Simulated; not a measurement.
The calculation used DFT PBE, scalar-relativistic, plane waves, PAW.

Settings: cutoff 420 eV, Γ-centred mesh 8×8×8 on the computed 8-atom cell, Gaussian smearing of 0.10 eV; no spin polarisation.

Structure with the computed forces (eV/Å) in the last three columns:

```xyz
8
Lattice="5.0339 0.0000 0.0000 0.0000 3.2109 5.3119 0.0000 -3.2109 5.3119" Properties=species:S:1:pos:R:3:forces:R:3 pbc="T T T" pressure_GPa=-0.53
Li    2.5169    0.0000    7.0907    0.0000    0.0000   -0.1760
Mg    0.0000    1.5619    6.2701    0.0000    0.0410    0.0560
Mg    0.0000   -1.5619    6.2701    0.0000   -0.0410    0.0560
Mg    0.0000    0.0000    3.5916    0.0000    0.0000   -0.0280
Mg    2.5169    1.7079    4.2964    0.0000   -0.2170    0.1140
Mg    2.5169   -1.7079    4.2964    0.0000    0.2170    0.1140
Mg    2.5169    0.0000    1.7003    0.0000    0.0000    0.0330
Zn    0.0000    0.0000    8.9798    0.0000    0.0000   -0.1680
```

Stress tensor (GPa, compression positive):

```
-0.77  0.00  0.00
 0.00 -0.85  0.00
 0.00  0.00  0.03
```

Timing: the PBE single point behind this (8 atoms in its input) took 2.4 min (wall time) on one thread (processor not recorded). The command was `dft run input.yaml --threads 1 --pin off --max-ram 2560MiB --backend cpu --events-out ev --progress --plain --runs-dir out`. The program was a development build.
